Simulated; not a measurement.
# ThRhSi3 (ThSi3Rh-type): zero-pressure volume and bulk modulus with revPBE + D3(BJ)

One table from this session's results is given with a row withheld; the runs are named, their logs left out.

Method: DFT revPBE + D3(BJ), scalar-relativistic, plane waves, PAW.

12 further runs of the same task are left out: 12 set aside as unsound or not needed.

### The structure to begin with

It takes space group I4mm (No. 107, tetragonal). The conventional cell has a = 4.279 Å, b = 4.279 Å, c = 9.672 Å, α = 90.00°, β = 90.00°, γ = 90.00°. Around Rh (site symmetry 4mm) lie 5 Si at 2.38 Å. Around Si (site symmetry 4mm) lie 1 Rh at 2.38 Å and 4 Si at 2.56 Å and 4 Th at 3.15 Å. Si (site symmetry 2mm) has 2 Rh at 2.38 Å and 2 Si at 2.56 Å and 4 Th at 3.13 to 3.33 Å as nearest neighbours. Th (site symmetry 4mm) has 12 Si at 3.13 to 3.33 Å and 5 Rh at 3.34 to 3.38 Å as nearest neighbours.

Structure file:

```
Rh Si Th
1.0
    -2.13944    2.13944    4.83579
     2.13944   -2.13944    4.83579
     2.13944    2.13944   -4.83579
Rh Si Th
1 3 1
Direct
  0.65537 0.65537 0.00000
  0.40970 0.40970 0.00000
  0.26423 0.76423 0.50000
  0.76423 0.26423 0.50000
  0.00046 0.00046 0.00000
```

An earlier run at PBE left this cell at 17.708 Å³/atom and 0.00 GPa (8×8×8 mesh), metallic.

The first run:

input.yaml

```yaml
crystal:
  lattice:
    - [-2.1394411781, 2.1394411781, 4.8357918895]
    - [2.1394411781, -2.1394411781, 4.8357918895]
    - [2.1394411781, 2.1394411781, -4.8357918895]
  atoms:
    - { symbol: Rh, position: [0.655371604, 0.655371604, 0.0] }
    - { symbol: Si, position: [0.4097018361, 0.4097018361, 0.0] }
    - { symbol: Si, position: [0.2642335464, 0.7642335464, 0.5] }
    - { symbol: Si, position: [0.7642335464, 0.2642335464, 0.5] }
    - { symbol: Th, position: [1.0004594773, 1.0004594773, 0.0] }
basis:
  ecutwfc: 420
  ecutrho_ratio: 4
kpoints:
  mp_grid: { grid: [8, 8, 8] }
hamiltonian:
  xc: revpbe
  dispersion: d3bj
scf:
  occupations: { method: gaussian, width: 0.05 }
output:
  forces: true
  stress: true
  eigenvalues: true
relax:
  f_tol: 0.02
  max_steps: 40
  cell: { stress_tol: 0.2, fix: [volume] }
```

Run with:

```console
> dft run input.yaml --threads 8 --pin off --max-ram 12288MiB --backend cpu --events-out ev --progress --plain --runs-dir out
```

Steps of the session up to this table: At the given cell; Stepping to 16.885 Å³/atom; Stepping to 16.810 Å³/atom; Volume × 1.02 of the new zero; Volume × 1.04 of the new zero; Volume × 1.06 of the new zero; Volume × 1.08 of the new zero.

One of the session's tables, all rows but one given; the rest of the session is left out.

It belongs to the step «Energy and pressure against volume». 

```
volume (Å³/atom)  energy (meV/atom)  pressure (GPa)
          16.810               0.00            0.02
          17.146               3.00           -2.84
          17.482              11.66           -5.40
          17.819                  ?               ?
          18.155              43.76           -9.75
```

**Question.** Estimate the row for volume (Å³/atom) = 17.819.

Worked estimate for «energy (meV/atom)». A straight line through the neighbours (17.482, 11.66) and (18.155, 43.76) gives 11.66 + (43.76 − 11.66) × (17.819 − 17.482) / (18.155 − 17.482) = 27.73; a parabola fitted to 3 rows on both sides gives 25.27.

**Answer.** energy (meV/atom): 25.42; pressure (GPa): -7.69. In «energy (meV/atom)» the line misses by +2.31 and the parabola by -0.15.

Run times: 8 of the runs behind this (inputs of 5 atoms) needed 7 to 9.6 s of wall time each (median 8.3 s), on 8 threads of Arm Neoverse V2. Of these: PBE fixed-volume relaxation, 7.8 s. The hosts were shared, and the program was a development build.
